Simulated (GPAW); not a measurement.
The system is GaAs.

```xyz
2
Lattice="0.0000 2.8268 2.8268 2.8268 0.0000 2.8268 2.8268 2.8268 0.0000" Properties=species:S:1:pos:R:3 pbc="T T T"
As    4.2403    4.2403    4.2403
Ga    0.0000    0.0000    0.0000
```

```yaml
Program: GPAW 26.7.0
Task: relaxation of cell and atoms
Functional: revPBE
Potentials_or_basis: the program's PAW data sets (release 1.2.1) made for this functional
Cutoff: 600 eV
Basis: pw
k_mesh: 8 × 8 × 8
Occupations: fermi-dirac, width 0.05 eV
Spin: no spin polarisation
```

At the start: pressure 5.8 GPa; volume 22.59 Å³/atom.

Task: How do energy, volume and symmetry change on relaxing?

Result: Over 11 steps the energy falls by 31.7 meV/atom and the volume is 24.65 Å³/atom (+9.1 %); space group F-43m (No. 216, to 0.05 Å).

The path:
| step | energy change (eV) | largest force (eV/Å) | pressure (GPa) | volume (Å³) |
| --- | --- | --- | --- | --- |
| 1 | 0.0000 | 0.0000 | 5.77 | 45.18 |
| 2 | -0.0183 | 0.0000 | 4.76 | 45.73 |
| 3 | -0.0434 | 0.0000 | 3.04 | 46.77 |
| 4 | -0.0608 | 0.0000 | 1.07 | 48.15 |
| 5 | -0.0621 | 0.0000 | -0.73 | 49.69 |
| 6 | -0.0622 | 0.0000 | -0.71 | 49.67 |
| 7 | -0.0624 | 0.0000 | -0.67 | 49.63 |
| 8 | -0.0626 | 0.0000 | -0.60 | 49.57 |
| 9 | -0.0629 | 0.0000 | -0.52 | 49.49 |
| 10 | -0.0632 | 0.0000 | -0.41 | 49.40 |
| 11 | -0.0634 | 0.0000 | -0.30 | 49.29 |

Final structure:
```yaml
crystal:
  lattice:
    - [0.00000, 2.91013, 2.91013]
    - [2.91013, 0.00000, 2.91013]
    - [2.91013, 2.91013, 0.00000]
  atoms:
    - { symbol: As, position: [0.75000, 0.75000, 0.75000] }
    - { symbol: Ga, position: [0.00000, 0.00000, 0.00000] }
```

Caveat: the real-space grid changes only in steps as the cell moves.

Run time: the revPBE cell relaxation behind this (2 atoms in its input) took 76 s of wall time on one thread of Arm Neoverse V2. The host was shared, so the time is rough.
